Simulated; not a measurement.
## Ni3Ge under changes of volume

One of the cells (11.000 Å³/atom); the others are scaled copies at fixed shape and fractional positions:

```
Ge Ni
1.0
     3.53033    0.00000    0.00000
     0.00000    3.53033    0.00000
     0.00000    0.00000    3.53033
Ge Ni
1 3
Direct
  0.00000 0.00000 0.00000
  0.50000 0.50000 0.00000
  0.00000 0.50000 0.50000
  0.50000 0.00000 0.50000
```

The cell comes from a database or a generator and needn't be the stable form of this composition.

- Program: an electronic-structure code
- Functional: r2SCAN
- Potentials or basis: all-electron LAPW, scalar-relativistic
- Cutoff: 285 eV (chosen from the basis error)
- Basis error allowed: 0.002 eV/atom
- k mesh: 8 × 8 × 8
- Occupations: fermi-dirac, width 0.05 eV
- Spin: collinear spin, ferromagnetic start
- Starting moments: [0.0, 1.0, 1.0, 1.0] μB

```csv
volume (Å³/atom),energy over the lowest point (meV/atom),pressure (GPa)
10.340,31.45,15.9
10.560,13.73,10.1
10.780,3.52,4.9
11.000,0.00,0.3
11.220,?,?
11.440,10.13,-7.4
11.660,22.52,-10.6
```

Question: What does the run at 11.220 Å³/atom give?

Answer: Energy over the lowest point 2.42 meV/atom; pressure -3.7 GPa.

Worked out: A Birch-Murnaghan fit of order 3 (a polynomial in V^(-2/3)) to the other rows has its minimum at 11.02 Å³/atom with B0 = V·E''(V) = 215 GPa and B' = 4.9. It gives 2.42 meV/atom at 11.220 Å³/atom, against the run's 2.42, and -dE/dV = -3.8 GPa, against -3.7.

Energies are extrapolated to zero smearing.

Caveats: the starting moments weren't kept.

Timing: 7 timed runs behind this (r2SCAN single point; inputs of 4 atoms) took 12 to 53 s of wall time each (median 13 s), on 4 threads of AMD EPYC 9R45 (Zen 5). Launch command: `dft run input.yaml --threads 4 --pin off --max-ram 12288MiB --backend cpu --events-out ev --progress --plain --runs-dir out`. The hosts were shared, and the program was a development build.
